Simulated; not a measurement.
The system is CrWN2.

```
CELL_PARAMETERS angstrom
1.42846 0.82472 5.32955
-1.42846 0.82472 5.32955
0.00000 -1.64944 5.32955
ATOMIC_POSITIONS crystal
W 0.00161 0.00161 0.00161
Cr 0.16791 0.16791 0.16791
N 0.75263 0.75263 0.75263
N 0.58305 0.58305 0.58305
```

The cell comes from a database or a generator and needn't be the stable form of this composition.

Base run:

```yaml
Program: an electronic-structure code
Functional: PBE
Potentials_or_basis: built-in PAW
Cutoff: "420 eV (not typed: the program's choice for these potentials)"
k_mesh: 9 × 9 × 9
Occupations: fermi-dirac, width 0.05 eV
Spin: collinear spin, ferromagnetic start
Starting_moments: "[0.0, 1.5, 0.0, 0.0] μB"
Fixed_moment: 1.5 μB
```

Its results: pressure 1.5 GPa; site moments W +0.01; Cr +1.29; N -0.01, +0.01 μB; largest force 0.255 eV/Å.

Task: After a change of settings the same cell gave: pressure 46.1 GPa; site moments W +0.95; Cr +3.06; N +0.16, +0.24 μB; largest force 0.719 eV/Å. Which change was it?
A. fixed moment from 1.5 μB to 6 μB; moments at the start from [0.0, 1.5, 0.0, 0.0] to [0.0, 6.0, 0.0, 0.0]
B. fixed moment from 1.5 μB to 2.2 μB; moments at the start from [0.0, 1.5, 0.0, 0.0] to [0.0, 2.2, 0.0, 0.0]
C. fixed moment from 1.5 μB to 3.8 μB; moments at the start from [0.0, 1.5, 0.0, 0.0] to [0.0, 3.8, 0.0, 0.0]
D. fixed moment from 1.5 μB to 3 μB; moments at the start from [0.0, 1.5, 0.0, 0.0] to [0.0, 3.0, 0.0, 0.0]

Result: A.

Caveats: the total moment is fixed, so each spin has its own Fermi level; a cell with one magnetic atom can't hold antiferromagnetic order, which such compounds often take; the thresholds are loose for stress; the pressure on the cell as given is tens of GPa (some runs).

Cost: 7 timed runs behind this (PBE single point; inputs of 4 atoms) needed 12 to 21 s of wall time each (median 15 s), on 2 threads of Arm Neoverse V2. Launch command: `dft run input.yaml --threads 2 --pin off --max-ram 5632MiB --backend cpu --events-out ev --progress --plain --runs-dir out`. The hosts were shared, so the times are rough. The program was a development build.
